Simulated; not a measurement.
Which YAML input does this script hand to the engine? (the Python package of the program (0.2.0))

The script, `run_robust.py`:
```python
import logging
import sys

import dft as az

logging.basicConfig(stream=sys.stdout, format='%(levelname)s:%(name)s:%(message)s')
log = logging.getLogger('ki')
log.setLevel(logging.INFO)

xtal = (
    az.Lattice.of((0.0, 3.532775, 3.532775), (3.532775, 0.0, 3.532775), (3.532775, 3.532775, 0.0))
    .atom('K', (0.0, 0.0, 0.0))
    .atom('I', (0.5, 0.5, 0.5))
)

setup = (
    xtal.calculation()
    .functional('LDA')
    .occupations('fixed')
    .basis(510)
    .kpoints(4, 4, 4)
    .pseudopotentials('paw')
)

token = az.CancelToken()


def watch(event):
    if event['event'] == 'scf_iter':
        row = event['data']
        log.info(f'iteration {row["iter"]:2d}  Harris-Foulkes {row["harris_foulkes_ev"]:.5f} eV  residual {row["dr2_ev"]:.2e} eV')
        if row['dr2_ev'] < 1e-4:
            token.cancel()


try:
    setup.session().plan().execute(on_event=watch, cancel=token)
    log.info('finished before the stop was seen')
except az.CancelledError:
    log.info('stopped by the token')
```

`python run_robust.py` gives:
```text
INFO:ki:iteration  1  Harris-Foulkes -8855.05997 eV  residual 7.60e-03 eV
INFO:ki:iteration  2  Harris-Foulkes -8855.05700 eV  residual 1.69e-03 eV
INFO:ki:iteration  3  Harris-Foulkes -8855.05688 eV  residual 4.42e-04 eV
INFO:ki:iteration  4  Harris-Foulkes -8855.05667 eV  residual 1.03e-05 eV
INFO:ki:stopped by the token
```

`input.yaml`:
```yaml
crystal:
  lattice:
    - [0.0, 3.532775, 3.532775]
    - [3.532775, 0.0, 3.532775]
    - [3.532775, 3.532775, 0.0]
  atoms:
    - { symbol: K, position: [0.0, 0.0, 0.0] }
    - { symbol: I, position: [0.5, 0.5, 0.5] }
basis:
  ecutwfc: 510.0
kpoints:
  mp_grid:
    grid: [4, 4, 4]
hamiltonian:
  xc: lda
  pseudopotentials:
    kind: paw
scf:
  occupations:
    method: fixed
```

Notes:
- Total energies depend on the potentials; only differences at equal settings carry meaning. A total without «per atom» is that of the cell as typed.
- The structure is a deposited one; some such entries were measured under pressure or heat, so a shift against it needn't be the functional's error alone.
- It ran for 1 s on 1 thread of Arm Neoverse V2, with other jobs on the host, peak memory 0.34 GiB.

(Lines on the test bed's own set-up are left out of the output.)
